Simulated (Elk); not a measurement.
# W: interstitial charge against volume per atom

All results are calculated (Elk 11.2.3 patched). All-electron APW+lo DFT of a crystal at fixed atoms; charges and moments inside the muffin-tin spheres and between them, moments signed along the start.

Cell of the first row (space group Im-3m, No. 229):
```
W
1.0
     -1.5528     1.5528     1.5528
      1.5528    -1.5528     1.5528
      1.5528     1.5528    -1.5528
W
1
Direct
  0.00000 0.00000 0.00000
```

Settings of every row: method all-electron APW+lo; functional PBE; relativity scalar; k mesh 13x13x13; filling fermi-dirac; smearing width 0.0544 eV; radius times cutoff 8; density cutoff 16 1/bohr; wave l max 10; potential l max 7; inner l max 3; radial mesh scale 2; empty states per atom 8; radial step 4; loop limit 120; point nuclei yes; added local orbitals none.

Atom:
```
element  start moment (sign of the seed field)  sphere radius (Å)
      W                                      0             1.2647
```

Limits: no spin-orbit coupling on heavy atoms.

```
row  volume per atom (Å³)  interstitial charge (electrons)
  1                14.976                           2.2262
  2                15.295                           2.2741
  3                15.454                                ?
  4                15.614                           2.3191
  5                15.773                           2.3405
  6                15.932                           2.3615
  7                16.092                           2.3818
  8                16.251                           2.4016
  9                 16.57                           2.4393
 10                16.888                           2.4749
```

Question: what interstitial charge should row 3 give?

Worked fit of interstitial charge. Take t = volume per atom − 16, in Å³. The shown rows have t = -1.024, -0.705, -0.386, -0.227, -0.068, 0.092, 0.251, 0.57, 0.888. Least squares give interstitial charge = 2.37023 + 0.128265 × t − 0.011921 × t² electrons; a straight line predicts inner rows, each left out in turn, worse (root mean square 0.0032 against 0.00018 electrons). The rows lie off it by -0.0002, 0.0002, 0.0002, 0.0000, 0.0000, -0.0001, -0.0001, -0.0002, 0.0002. The withheld row has t = -0.546, so the fit gives 2.37023 + 0.128265 × (-0.546) − 0.011921 × (-0.546)² = 2.2966 electrons.

The calculation gave 2.2969 electrons. The fit lies 0.0003 electrons (0.12 % of the column's range) below it; its largest miss of a shown row is 0.0002 electrons.

Run times: 10 timed runs behind this took 29 to 35 s of wall time each (median 34 s), on one thread of Arm Neoverse N1 or Arm Neoverse V2 (where recorded). Launch command: `OMP_NUM_THREADS=1 elk`. Some hosts were shared with other jobs.
